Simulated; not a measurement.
# AlSbO₃ — quadrupolar parameters

The cell is a Materials Project structure (computed, not necessarily an observed phase) whose atoms were relaxed with PBE, the cell held.

```
Al Sb O
1.0
     5.11810    0.00000    0.00000
     0.00762    5.50321    0.00000
     0.00809    0.01664   11.53030
Al Sb O
4 4 12
Direct
  0.00231 0.91432 0.73946
  0.49739 0.41600 0.26060
  0.50259 0.58379 0.76064
  0.99765 0.08587 0.23939
  0.49533 0.06883 0.56634
  0.00422 0.56965 0.43371
  0.99540 0.42936 0.93379
  0.50507 0.93209 0.06627
  0.64689 0.46532 0.39639
  0.85300 0.96413 0.60352
  0.14748 0.03725 0.10343
  0.35304 0.53326 0.89647
  0.47519 0.35703 0.65859
  0.02489 0.85810 0.34124
  0.97460 0.14122 0.84148
  0.52484 0.64376 0.15876
  0.66057 0.15023 0.20314
  0.83955 0.64819 0.79666
  0.16039 0.35147 0.29671
  0.33960 0.85012 0.70339
```

Atom numbers follow the list; atoms alike are taken as one site, whose name carries the number of the first.

Level of theory: DFT, PBE, plane waves and PAW, scalar-relativistic, 420 eV cutoff, Γ-centred 5×4×2 k-points, Fermi–Dirac smearing 0.02 eV.

V_zz is the principal component of the electric field gradient with the largest magnitude, η = (V_xx − V_yy)/V_zz and C_Q = eQV_zz/h.

²⁷Al: I = 5/2, Q = 146.6 mb; ¹²¹Sb: I = 5/2, Q = -543.0 mb; ¹⁷O: I = 5/2, Q = -25.58 mb. Quadrupole moments are those of Pyykkö's year-2017 table.

| site | atoms (order as listed) | first shell | V_zz (10²¹ V/m²) | η | C_Q (MHz) |
| --- | --- | --- | --- | --- | --- |
| Al1 | 1 | 4 O at 1.72–1.81 Å | -1.72 | 0.26 | -6.09 |
| Al2 | 2, 3 | 4 O at 1.72–1.81 Å | -1.70 | 0.26 | -6.04 |
| Al4 | 4 | 4 O at 1.72–1.81 Å | -1.73 | 0.26 | -6.12 |
| Sb5 | 5 | 3 O at 1.91–2.14 Å | -39.1 | 0.62 | 513 |
| Sb6 | 6 | 3 O at 1.91–2.14 Å | -39.0 | 0.63 | 512 |
| Sb7 | 7 | 3 O at 1.91–2.14 Å | -39.0 | 0.63 | 513 |
| Sb8 | 8 | 3 O at 1.91–2.14 Å | -39.1 | 0.63 | 513 |
| O9 | 9 | 1 Al at 1.76 Å, 1 Sb at 1.97 Å, angle 130°; also 1 Sb at 3.03 Å | 7.23 | 0.17 | -4.47 |
| O10 | 10 | 1 Al at 1.77 Å, 1 Sb at 1.97 Å, angle 130°; also 1 Sb at 3.03 Å | 7.21 | 0.18 | -4.46 |
| O11 | 11 | 1 Al at 1.77 Å, 1 Sb at 1.97 Å, angle 130°; also 1 Sb at 3.01 Å | 7.19 | 0.18 | -4.45 |
| O12 | 12 | 1 Al at 1.76 Å, 1 Sb at 1.97 Å, angle 130°; also 1 Sb at 3.05 Å | 7.24 | 0.17 | -4.48 |
| O13 | 13, 14, 15, 16 | 1 Al at 1.72 Å, 1 Sb at 1.91 Å, angle 168° | 9.27 | 0.18 | -5.74 |
| O17 | 17 | 2 Al at 1.81 Å, 1 Sb at 2.14 Å | -7.13 | 0.48 | 4.41 |
| O18 | 18 | 2 Al at 1.81 Å, 1 Sb at 2.14 Å | -7.10 | 0.47 | 4.39 |
| O19 | 19 | 2 Al at 1.81 Å, 1 Sb at 2.14 Å | -7.11 | 0.47 | 4.40 |
| O20 | 20 | 2 Al at 1.81 Å, 1 Sb at 2.14 Å | -7.12 | 0.48 | 4.40 |

At O9, O10, O11 and O12 V_zz points along the longer of its two bonds, to Sb (within 9°) in each case. At O17, O18, O19 and O20 V_zz stands upright on the plane through its three neighbours (within 3°) in each case. At O13 V_zz points along the line of its two bonds (within 3°).

Without spin–orbit coupling (the program notes it for Sb) the gradients can shift by some per cent, and by up to a factor of two, as the program warns. With these PAW files V_zz is typically within 2 to 3 % of all-electron values, but misses above 10 % occur on Sb.

Timing: the run behind this (20 atoms in its input) took 3 min of wall time on 2 threads of Arm Neoverse V1, with a peak memory of 1 GiB. Command: `dft run input.yaml --threads 2 --pin off --max-ram 5120MiB --backend cpu --events-out ev --progress --plain --runs-dir out`. The host was shared with other jobs. The program was a development build.
